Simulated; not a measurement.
# GaN: equation of state with LDA

The system is GaN.

```xyz
2
Lattice="0.0000 2.1352 2.1352 2.1352 0.0000 2.1352 2.1352 2.1352 0.0000" Properties=species:S:1:pos:R:3 pbc="T T T"
Ga    0.0000    0.0000    0.0000
N     2.1352    2.1352    2.1352
```

Measurements of this composition are mostly on another form, of space group No. 186.

| Property | Result |
| --- | --- |
| Program | unnamed code |
| Task | equation of state |
| Functional | LDA |
| Potentials or basis | built-in PAW |
| Cutoff | 420 eV |
| Density cutoff | 1680 eV |
| k mesh | 11 × 11 × 11 |
| Occupations | fermi-dirac, width 0.05 eV |
| Spin | no spin polarisation |

```json
{
 "Equilibrium volume": "9.14 Å³/atom (rough: see the caveat)",
 "Bulk modulus": "254 GPa (rough)"
}
```

Energy against volume, from the lowest point:
| volume (Å³/atom) | energy (meV/atom) |
| --- | --- |
| 9.151 | 0.00 |
| 9.346 | 3.53 |
| 9.540 | 12.83 |
| 9.735 | 27.10 |
| 9.930 | 45.80 |
| 10.124 | 68.31 |
| 10.319 | 94.23 |

All runs of the series together: 5.6 s on 2 threads of Arm Neoverse V1, on a shared host.

Caveat: the minimum lies near or beyond the end of the volumes run.
